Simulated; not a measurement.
# NiTe2 (P-3m1): magnetic orders compared

Aim: at the geometry relaxed with parallel moments, start NiTe2 (P-3m1) in several magnetic orders and compare their energies.

The COD entry's cell or inner coordinates are ideal or old and differ from later refinements, so a difference from it is no clean test against experiment.

Program: an electronic-structure code. Level of theory: DFT PBE, scalar-relativistic, plane waves, PAW. These are calculated values, not measurements.

The runs add the D3(BJ) dispersion term to the functional named.

### Step 1. Starting point

The structure is trigonal, space group P-3m1 (No. 164). Conventional cell: a = 3.837 Å, b = 3.837 Å, c = 5.136 Å, α = 90.00°, β = 90.00°, γ = 120.00°. Ni (site symmetry -3m) is surrounded by 6 Te at 2.57 Å. Te (site symmetry 3m) is surrounded by 3 Ni at 2.57 Å.

As a file:

```xyz
3
Lattice="3.8372 0.0000 0.0000 -1.9186 3.3232 0.0000 0.0000 0.0000 5.1357" Properties=species:S:1:pos:R:3 pbc="T T T"
Ni    0.0000    0.0000    0.0000
Te    0.0000    2.2154    1.3119
Te    1.9186    1.1077    3.8238
```

This cell comes from an earlier session at PBE: 21.830 Å³/atom at 0.00 GPa, on a 10×10×6 mesh.

### Step 2. Ferromagnetic, larger cell

Input file input.yaml:

```yaml
crystal:
  lattice:
    - [3.8372493076, 0.0, 0.0]
    - [-1.9186246538, 3.323155381, 0.0]
    - [0.0, 0.0, 10.2714406555]
  atoms:
    - { symbol: Ni, position: [0.0, 0.0, 0.0], spin: 4.0 }
    - { symbol: Te, position: [0.3333333333, 0.6666666667, 0.1277233664] }
    - { symbol: Te, position: [0.6666666667, 0.3333333333, 0.3722766336] }
    - { symbol: Ni, position: [0.0, 0.0, 0.5], spin: 4.0 }
    - { symbol: Te, position: [0.3333333333, 0.6666666667, 0.6277233664] }
    - { symbol: Te, position: [0.6666666667, 0.3333333333, 0.8722766336] }
basis:
  ecutwfc: 420
  ecutrho_ratio: 4
kpoints:
  mp_grid: { grid: [8, 8, 4] }
hamiltonian:
  xc: pbe
  dispersion: d3bj
scf:
  occupations: { method: gaussian, width: 0.05 }
  lower_state_search: "off"
output:
  forces: true
  stress: true
  eigenvalues: true
  populations: true
magnetization:
  spin_polarized: true
```

Run with:

```sh
$ dft run input.yaml --threads 4 --pin off --max-ram 10240MiB --backend cpu --events-out ev --progress --plain --runs-dir out
```

Output, shortened:

```text
Warning: RAYON_NUM_THREADS=4 ignored (pool sized by the plan → 4); use --threads N
[...]
Pseudopotentials: kind: paw
Pseudopotential: Ni, paw, valence charge 18, recommended cutoff 420 eV (normal), Ni.paw
Pseudopotential: Te, paw, valence charge 16, recommended cutoff 420 eV (normal), Te.paw
Functional definition: PBE
[...]
Crystal: 6 atoms, lattice volume = 130.979 Å³
Basis set: ecut = 420 eV, 2579 PW (Γ), exchange–correlation on 54×54×144 points (8 copies of the dense FFT grid, shifted against one another)
Bands: 65, of which v1, the nominal top of the filled ones, is band 50 counted from 1 (49 counted from 0)
Symmetry: 24 space group operations
Space group: P-3m1 (ITA 164), of the structure as read, at distance tolerance 5.1e-5 Å
Magnetic group: BNS 164.85 (UNI 1315), of the structure as read, at distance tolerance 5.1e-5 Å
k-points: 35 of 256
[...]
Starting moments: Σ|m| = 8 μB on 2 of 6 sites
[...]
SCF iter   1: F=—  HF=-39601.281885 eV  |F-HF|=—  |Δ(HF+E_count)|=         —  Δρ=2.47e-1 (↑1.25e-1 ↓2.47e-1)  dr2=2.28e1  dr2_m=4.14e1  M=1.047 μB ∫|m|=1.429 μB  β_m=0.30  ethr=3.10e-3  ⟨swp⟩=7.8  Hψ=18645  notcnv=0  defer=31
[...]
spin=Collinear: Kerker preconditioning applied to the charge; magnetization (m = ρ↑ − ρ↓) channel mixes plain (no charge-response kernel on spin).
[...]
spin-set hold released at iteration 6 (site moments contracting): the magnetisation degrees of freedom join the quasi-Newton model from the next iteration; the mixer history was flushed
[...]
WARN: the starting moments were not kept: the SCF closed with an absolute magnetisation of 1.9e-5 μB, where they sum to 8 μB in size (2 sites). That is at most 0.1 of that sum. Measured as dr2_m measures the in/out step, that magnetisation stands 1.5e-10 eV from none, at or under the [...]
SCF converged after 18 iterations
Magnetization: -0.0000 μB (50.0000 up, 50.0000 down)
Absolute magnetization: 0.0000 μB (∫|ρ↑−ρ↓|, with the PAW one-centre terms)
Spin contamination: 0.0000 ħ² per cell (⟨S²⟩ above its minimum at these occupations)
Per-site moments (μB) at R_I (Å): [(-4.67731952683869e-6, 1.06207737473088), (-1.1415630631885442e-6, 1.06207737473088), (-1.1415630628409793e-6, 1.06207737473088), (-4.67731952683869e-6, 1.06207737473088), (-1.1415630631885442e-6, 1.06207737473088), (-1.1415630628409795e-6, 1.0620773747308803)]
Free energy (F): -39603.529249 eV
[...]
E sigma→0 (E₀):  -39603.525508 eV
Entropy (-TS):   -0.007482 eV (-1.247 meV/atom)
Fermi energy:    13.067071 eV
[...]
--- Forces (eV/Å), atoms counted from 1 ---
  atom   1  Ni     0.00000000     0.00000000     0.00000000
  atom   2  Te    -0.00000000    -0.00000000     0.05389203
  atom   3  Te     0.00000000     0.00000000    -0.05389203
  atom   4  Ni     0.00000000     0.00000000     0.00000000
  atom   5  Te    -0.00000000    -0.00000000     0.05389203
  atom   6  Te     0.00000000     0.00000000    -0.05389203
[...]
--- Stress (GPa, compression-positive) ---
        0.111279      -0.000000      -0.000000
        0.000000       0.111279      -0.000000
       -0.000000      -0.000000      -0.089602
  P = ⅓ Tr σ = 0.0443 GPa (0.443 kbar)
--- Band table (eV; the first three rows and the last of 70) ---
[...]
--- Löwdin populations: 6 sites ---
  site symbol       q [e]    m [muB]
     0     Ni     17.5982    -0.0000
     1     Te     16.0390    -0.0000
     2     Te     16.0390    -0.0000
     3     Ni     17.5982    -0.0000
     4     Te     16.0390    -0.0000
     5     Te     16.0390    -0.0000
  spilling = 0.006474 (of n_electrons = 100.000000)
```

Wall time 16 s (4 threads of Arm Neoverse V2, shared host); peak memory 0.75 GiB.

This gives: volume 21.830 Å³/atom, pressure 0.04 GPa, metallic, no moment left.

### Step 3. Antiferromagnetic, propagation vector (0, 0, 1/2)

input.yaml, as its differences from that of step 2:

```diff
@@ -9,3 +9,3 @@
     - { symbol: Te, position: [0.6666666667, 0.3333333333, 0.3722766336] }
-    - { symbol: Ni, position: [0.0, 0.0, 0.5], spin: 4.0 }
+    - { symbol: Ni, position: [0.0, 0.0, 0.5], spin: -4.0 }
     - { symbol: Te, position: [0.3333333333, 0.6666666667, 0.6277233664] }
```

Run with:

```sh
$ dft run input.yaml --threads 4 --pin off --max-ram 10240MiB --backend cpu --events-out ev --progress --plain --runs-dir out
```

Output, shortened:

```text
Warning: RAYON_NUM_THREADS=4 ignored (pool sized by the plan → 4); use --threads N
[...]
[... 4 set-up lines as earlier in the session ...]
[...]
Crystal: 6 atoms, lattice volume = 130.979 Å³
Basis set: ecut = 420 eV, 2579 PW (Γ), exchange–correlation on 54×54×144 points (8 copies of the dense FFT grid, shifted against one another)
Bands: 65, of which v1, the nominal top of the filled ones, is band 50 counted from 1 (49 counted from 0)
Symmetry: 12 space group operations
[... 1 set-up line as earlier in the session ...]
Magnetic group: BNS 164.90 (UNI 1320), of the structure as read, at distance tolerance 5.1e-5 Å
k-points: 35 of 256
[...]
Starting moments: Σ|m| = 8 μB on 2 of 6 sites
Starting magnetic order: antiferromagnet; a translation exchanges its spin sublattices: spin-degenerate at every k-point
[...]
WARN: the starting moments were not kept: the SCF closed with an absolute magnetisation of 1.7e-5 μB, where they sum to 8 μB in size (2 sites). That is at most 0.1 of that sum. Measured as dr2_m measures the in/out step, that magnetisation stands 1.0e-10 eV from none, at or under the [...]
Free energy (F): -39603.529249 eV
[...]
E sigma→0 (E₀):  -39603.525508 eV
Entropy (-TS):   -0.007481 eV (-1.247 meV/atom)
Fermi energy:    13.067066 eV
[...]
--- Forces (eV/Å), atoms counted from 1 ---
  atom   1  Ni     0.00000000     0.00000000     0.00000000
  atom   2  Te    -0.00000000    -0.00000000     0.05389030
  atom   3  Te     0.00000000     0.00000000    -0.05389030
  atom   4  Ni     0.00000000     0.00000000     0.00000000
  atom   5  Te    -0.00000000    -0.00000000     0.05389030
  atom   6  Te     0.00000000     0.00000000    -0.05389030
[...]
--- Stress (GPa, compression-positive) ---
        0.111290      -0.000000      -0.000000
       -0.000000       0.111290      -0.000000
       -0.000000      -0.000000      -0.089602
  P = ⅓ Tr σ = 0.0443 GPa (0.443 kbar)
--- Band table (eV; the first three rows and the last of 70) ---
[...]
--- Löwdin populations: 6 sites ---
  site symbol       q [e]    m [muB]
     0     Ni     17.5983    -0.0000
     1     Te     16.0390     0.0000
     2     Te     16.0390    -0.0000
     3     Ni     17.5983     0.0000
     4     Te     16.0390    -0.0000
     5     Te     16.0390     0.0000
  spilling = 0.006474 (of n_electrons = 100.000000)
```

It took 9.7 s on 4 threads of Arm Neoverse V2, shared host; peak memory 0.73 GiB.

This gives: volume 21.830 Å³/atom, pressure 0.04 GPa, metallic, no moment left.

In this order, neighbours among magnetic atoms: 6 of 6 parallel, 0 of 2 parallel (shell by shell, nearest first).

### Step 4. Ferromagnetic, larger cell

Input file input.yaml:

```yaml
crystal:
  lattice:
    - [-3.8372493076, 0.0, 0.0]
    - [0.0, 0.0, -5.1357203278]
    - [0.0, -6.6463107621, 0.0]
  atoms:
    - { symbol: Ni, position: [0.0, 0.0, 0.0], spin: 4.0 }
    - { symbol: Te, position: [0.0, -0.2554467329, -0.3333333333] }
    - { symbol: Te, position: [-0.5, -0.7445532671, -0.1666666667] }
    - { symbol: Ni, position: [0.5, 0.0, 0.5], spin: 4.0 }
    - { symbol: Te, position: [0.5, -0.2554467329, 0.1666666667] }
    - { symbol: Te, position: [0.0, -0.7445532671, 0.3333333333] }
basis:
  ecutwfc: 420
  ecutrho_ratio: 4
kpoints:
  mp_grid: { grid: [8, 6, 4] }
hamiltonian:
  xc: pbe
  dispersion: d3bj
scf:
  occupations: { method: gaussian, width: 0.05 }
  lower_state_search: "off"
output:
  forces: true
  stress: true
  eigenvalues: true
  populations: true
magnetization:
  spin_polarized: true
```

Run with:

```sh
$ dft run input.yaml --threads 4 --pin off --max-ram 10240MiB --backend cpu --events-out ev --progress --plain --runs-dir out
```

Output, shortened:

```text
Warning: RAYON_NUM_THREADS=4 ignored (pool sized by the plan → 4); use --threads N
[...]
[... 4 set-up lines as earlier in the session ...]
[...]
Crystal: 6 atoms, lattice volume = 130.979 Å³
Basis set: ecut = 420 eV, 2559 PW (Γ), exchange–correlation on 54×72×90 points (8 copies of the dense FFT grid, shifted against one another)
Bands: 65, of which v1, the nominal top of the filled ones, is band 50 counted from 1 (49 counted from 0)
Symmetry: 8 space group operations
[... 1 set-up line as earlier in the session ...]
Magnetic group: BNS 164.85 (UNI 1315), of the structure as read, at distance tolerance 5.1e-5 Å
k-points: 70 of 192
[...]
Starting moments: Σ|m| = 8 μB on 2 of 6 sites
[...]
WARN: the starting moments were not kept: the SCF closed with an absolute magnetisation of 1.8e-5 μB, where they sum to 8 μB in size (2 sites). That is at most 0.1 of that sum. Measured as dr2_m measures the in/out step, that magnetisation stands 1.7e-10 eV from none, at or under the [...]
Free energy (F): -39603.542911 eV
[...]
E sigma→0 (E₀):  -39603.539986 eV
Entropy (-TS):   -0.005850 eV (-0.975 meV/atom)
Fermi energy:    13.063794 eV
[...]
--- Forces (eV/Å), atoms counted from 1 ---
  atom   1  Ni    -0.00000000     0.00000000     0.00000000
  atom   2  Te     0.00000000    -0.02059346     0.01550126
  atom   3  Te    -0.00000000     0.02059346    -0.01550126
  atom   4  Ni     0.00000000     0.00000000     0.00000000
  atom   5  Te     0.00000000    -0.02059346     0.01550126
  atom   6  Te    -0.00000000     0.02059346    -0.01550126
[...]
--- Stress (GPa, compression-positive) ---
        0.315557      -0.000000      -0.000000
       -0.000000      -0.021094      -0.111797
       -0.000000      -0.111797      -0.208975
  P = ⅓ Tr σ = 0.0285 GPa (0.285 kbar)
--- Band table (eV; the first three rows and the last of 140) ---
[...]
--- Löwdin populations: 6 sites ---
  site symbol       q [e]    m [muB]
     0     Ni     17.5960     0.0000
     1     Te     16.0399    -0.0000
     2     Te     16.0399    -0.0000
     3     Ni     17.5960     0.0000
     4     Te     16.0399    -0.0000
     5     Te     16.0399    -0.0000
  spilling = 0.006483 (of n_electrons = 100.000000)
```

Run time: 36 s. Hardware: 4 threads of Arm Neoverse V2, shared host; peak memory 1 GiB.

Result: volume 21.830 Å³/atom, pressure 0.03 GPa, a metal on this mesh, no moment left.

### Step 5. Antiferromagnetic, propagation vector (0, 1/2, 0)

input.yaml, as its differences from that of step 4:

```diff
@@ -9,3 +9,3 @@
     - { symbol: Te, position: [-0.5, -0.7445532671, -0.1666666667] }
-    - { symbol: Ni, position: [0.5, 0.0, 0.5], spin: 4.0 }
+    - { symbol: Ni, position: [0.5, 0.0, 0.5], spin: -4.0 }
     - { symbol: Te, position: [0.5, -0.2554467329, 0.1666666667] }
```

Run with:

```sh
$ dft run input.yaml --threads 4 --pin off --max-ram 10240MiB --backend cpu --events-out ev --progress --plain --runs-dir out
```

Output, shortened:

```text
Warning: RAYON_NUM_THREADS=4 ignored (pool sized by the plan → 4); use --threads N
[...]
[... 4 set-up lines as earlier in the session ...]
[...]
Crystal: 6 atoms, lattice volume = 130.979 Å³
Basis set: ecut = 420 eV, 2559 PW (Γ), exchange–correlation on 54×72×90 points (8 copies of the dense FFT grid, shifted against one another)
Bands: 65, of which v1, the nominal top of the filled ones, is band 50 counted from 1 (49 counted from 0)
Symmetry: 4 space group operations
Space group: P2/m (ITA 10), of the structure as read, at distance tolerance 5.1e-5 Å
Magnetic group: BNS 10.49 (UNI 56), of the structure as read, at distance tolerance 5.1e-5 Å
k-points: 70 of 192
[...]
Starting moments: Σ|m| = 8 μB on 2 of 6 sites
Starting magnetic order: antiferromagnet; a translation exchanges its spin sublattices: spin-degenerate at every k-point
[...]
WARN: the starting moments were not kept: the SCF closed with an absolute magnetisation of 1.2e-5 μB, where they sum to 8 μB in size (2 sites). That is at most 0.1 of that sum. Measured as dr2_m measures the in/out step, that magnetisation stands 1.2e-10 eV from none, at or under the [...]
Free energy (F): -39603.542911 eV
[...]
E sigma→0 (E₀):  -39603.539986 eV
Entropy (-TS):   -0.005849 eV (-0.975 meV/atom)
Fermi energy:    13.063788 eV
[...]
--- Forces (eV/Å), atoms counted from 1 ---
  atom   1  Ni    -0.00000000     0.00000000    -0.00000000
  atom   2  Te     0.00000000    -0.02058328     0.01550037
  atom   3  Te    -0.00000000     0.02060391    -0.01549250
  atom   4  Ni    -0.00000000     0.00000000     0.00000000
  atom   5  Te     0.00000000    -0.02060391     0.01549250
  atom   6  Te    -0.00000000     0.02058328    -0.01550037
[...]
--- Stress (GPa, compression-positive) ---
        0.315563      -0.000000      -0.000000
       -0.000000      -0.021098      -0.111797
       -0.000000      -0.111797      -0.208972
  P = ⅓ Tr σ = 0.0285 GPa (0.285 kbar)
--- Band table (eV; the first three rows and the last of 140) ---
[...]
--- Löwdin populations: 6 sites ---
  site symbol       q [e]    m [muB]
     0     Ni     17.5961    -0.0000
     1     Te     16.0399    -0.0000
     2     Te     16.0399    -0.0000
     3     Ni     17.5960    -0.0000
     4     Te     16.0399    -0.0000
     5     Te     16.0399    -0.0000
  spilling = 0.006483 (of n_electrons = 100.000000)
```

It took 38 s on 4 threads of Arm Neoverse V2, shared host; peak memory 1.1 GiB.

Result: volume 21.830 Å³/atom, pressure 0.03 GPa, metallic, no moment left.

In this order, neighbours among magnetic atoms: 2 of 6 parallel, 2 of 2 parallel (shell by shell, nearest first).

### Step 6. Ferromagnetic, larger cell

Input file input.yaml:

```yaml
crystal:
  lattice:
    - [-1.9186246538, 3.323155381, 5.1357203278]
    - [1.9186246538, -3.323155381, 5.1357203278]
    - [1.9186246538, 3.323155381, -5.1357203278]
  atoms:
    - { symbol: Ni, position: [0.0, 0.0, 0.0], spin: 4.0 }
    - { symbol: Te, position: [0.4610566998, 0.1277233664, 0.3333333333] }
    - { symbol: Te, position: [0.5389433002, 0.8722766336, 0.6666666667] }
    - { symbol: Ni, position: [0.5, 0.5, 0.0], spin: 4.0 }
    - { symbol: Te, position: [0.9610566998, 0.6277233664, 0.3333333333] }
    - { symbol: Te, position: [1.0389433002, 1.3722766336, 0.6666666667] }
basis:
  ecutwfc: 420
  ecutrho_ratio: 4
kpoints:
  mp_grid: { grid: [8, 8, 8] }
hamiltonian:
  xc: pbe
  dispersion: d3bj
scf:
  occupations: { method: gaussian, width: 0.05 }
  lower_state_search: "off"
output:
  forces: true
  stress: true
  eigenvalues: true
  populations: true
magnetization:
  spin_polarized: true
```

Run with:

```sh
$ dft run input.yaml --threads 4 --pin off --max-ram 10240MiB --backend cpu --events-out ev --progress --plain --runs-dir out
```

Output, shortened:

```text
Warning: RAYON_NUM_THREADS=4 ignored (pool sized by the plan → 4); use --threads N
[...]
[... 4 set-up lines as earlier in the session ...]
[...]
Crystal: 6 atoms, lattice volume = 130.979 Å³
Basis set: ecut = 420 eV, 2537 PW (Γ), exchange–correlation on 90×90×90 points (8 copies of the dense FFT grid, shifted against one another)
Bands: 65, of which v1, the nominal top of the filled ones, is band 50 counted from 1 (49 counted from 0)
[... 2 set-up lines as earlier in the session ...]
Magnetic group: BNS 164.85 (UNI 1315), of the structure as read, at distance tolerance 5.1e-5 Å
k-points: 150 of 512
[...]
Starting moments: Σ|m| = 8 μB on 2 of 6 sites
[...]
WARN: the starting moments were not kept: the SCF closed with an absolute magnetisation of 3.5e-6 μB, where they sum to 8 μB in size (2 sites). That is at most 0.1 of that sum. Measured as dr2_m measures the in/out step, that magnetisation stands 6.2e-12 eV from none, at or under the [...]
Free energy (F): -39603.538690 eV
[...]
E sigma→0 (E₀):  -39603.535851 eV
Entropy (-TS):   -0.005677 eV (-0.946 meV/atom)
Fermi energy:    13.068419 eV
[...]
--- Forces (eV/Å), atoms counted from 1 ---
  atom   1  Ni     0.00000000     0.00000000    -0.00000000
  atom   2  Te    -0.00000000    -0.01146594     0.02334882
  atom   3  Te     0.00000000     0.01146594    -0.02334882
  atom   4  Ni     0.00000000     0.00000000    -0.00000000
  atom   5  Te    -0.00000000    -0.01146594     0.02334882
  atom   6  Te     0.00000000     0.01146594    -0.02334882
[...]
--- Stress (GPa, compression-positive) ---
        0.112923      -0.000000      -0.000000
       -0.000000       0.150798      -0.008753
       -0.000000      -0.008753      -0.201798
  P = ⅓ Tr σ = 0.0206 GPa (0.206 kbar)
--- Band table (eV; the first three rows and the last of 300) ---
[...]
--- Löwdin populations: 6 sites ---
  site symbol       q [e]    m [muB]
     0     Ni     17.5967     0.0000
     1     Te     16.0397     0.0000
     2     Te     16.0397     0.0000
     3     Ni     17.5967     0.0000
     4     Te     16.0397     0.0000
     5     Te     16.0397     0.0000
  spilling = 0.006477 (of n_electrons = 100.000000)
```

Run time: 61 s. Hardware: 4 threads of Arm Neoverse V2, shared host; peak memory 1.7 GiB.

This gives: volume 21.830 Å³/atom, pressure 0.02 GPa, no gap, no moment left.

### Step 7. Antiferromagnetic, propagation vector (0, 1/2, 1/2)

input.yaml, as its differences from that of step 6:

```diff
@@ -9,3 +9,3 @@
     - { symbol: Te, position: [0.5389433002, 0.8722766336, 0.6666666667] }
-    - { symbol: Ni, position: [0.5, 0.5, 0.0], spin: 4.0 }
+    - { symbol: Ni, position: [0.5, 0.5, 0.0], spin: -4.0 }
     - { symbol: Te, position: [0.9610566998, 0.6277233664, 0.3333333333] }
```

Run with:

```sh
$ dft run input.yaml --threads 4 --pin off --max-ram 10240MiB --backend cpu --events-out ev --progress --plain --runs-dir out
```

Output, shortened:

```text
Warning: RAYON_NUM_THREADS=4 ignored (pool sized by the plan → 4); use --threads N
[...]
[... 4 set-up lines as earlier in the session ...]
[...]
Crystal: 6 atoms, lattice volume = 130.979 Å³
Basis set: ecut = 420 eV, 2537 PW (Γ), exchange–correlation on 90×90×90 points (8 copies of the dense FFT grid, shifted against one another)
Bands: 65, of which v1, the nominal top of the filled ones, is band 50 counted from 1 (49 counted from 0)
[... 1 set-up line as earlier in the session ...]
Space group: C2/m (ITA 12), of the structure as read, at distance tolerance 5.1e-5 Å
Magnetic group: BNS 12.63 (UNI 70), of the structure as read, at distance tolerance 5.1e-5 Å
k-points: 150 of 512
[...]
Starting moments: Σ|m| = 8 μB on 2 of 6 sites
Starting magnetic order: antiferromagnet; a translation exchanges its spin sublattices: spin-degenerate at every k-point
[...]
WARN: the starting moments were not kept: the SCF closed with an absolute magnetisation of 1.6e-5 μB, where they sum to 8 μB in size (2 sites). That is at most 0.1 of that sum. Measured as dr2_m measures the in/out step, that magnetisation stands 1.8e-10 eV from none, at or under the [...]
Free energy (F): -39603.538690 eV
[...]
E sigma→0 (E₀):  -39603.535851 eV
Entropy (-TS):   -0.005677 eV (-0.946 meV/atom)
Fermi energy:    13.068409 eV
[...]
--- Forces (eV/Å), atoms counted from 1 ---
  atom   1  Ni    -0.00000000     0.00000000    -0.00000000
  atom   2  Te    -0.00000000    -0.01145961     0.02334328
  atom   3  Te     0.00000000     0.01145961    -0.02334328
  atom   4  Ni     0.00000000     0.00000000     0.00000000
  atom   5  Te    -0.00000000    -0.01147074     0.02335325
  atom   6  Te     0.00000000     0.01147074    -0.02335325
[...]
--- Stress (GPa, compression-positive) ---
        0.112950      -0.000000      -0.000000
       -0.000000       0.150833      -0.008750
       -0.000000      -0.008750      -0.201801
  P = ⅓ Tr σ = 0.0207 GPa (0.207 kbar)
--- Band table (eV; the first three rows and the last of 300) ---
[...]
--- Löwdin populations: 6 sites ---
  site symbol       q [e]    m [muB]
     0     Ni     17.5967    -0.0000
     1     Te     16.0397     0.0000
     2     Te     16.0397     0.0000
     3     Ni     17.5967     0.0000
     4     Te     16.0397     0.0000
     5     Te     16.0397     0.0000
  spilling = 0.006477 (of n_electrons = 100.000000)
```

It took 73 s on 4 threads of Arm Neoverse V2, shared host; peak memory 1.7 GiB.

In short: volume 21.830 Å³/atom, pressure 0.02 GPa, no gap, no moment left.

In this order, neighbours among magnetic atoms: 2 of 6 parallel, 0 of 2 parallel (shell by shell, nearest first).

(Part 1 of 2 ends here.)
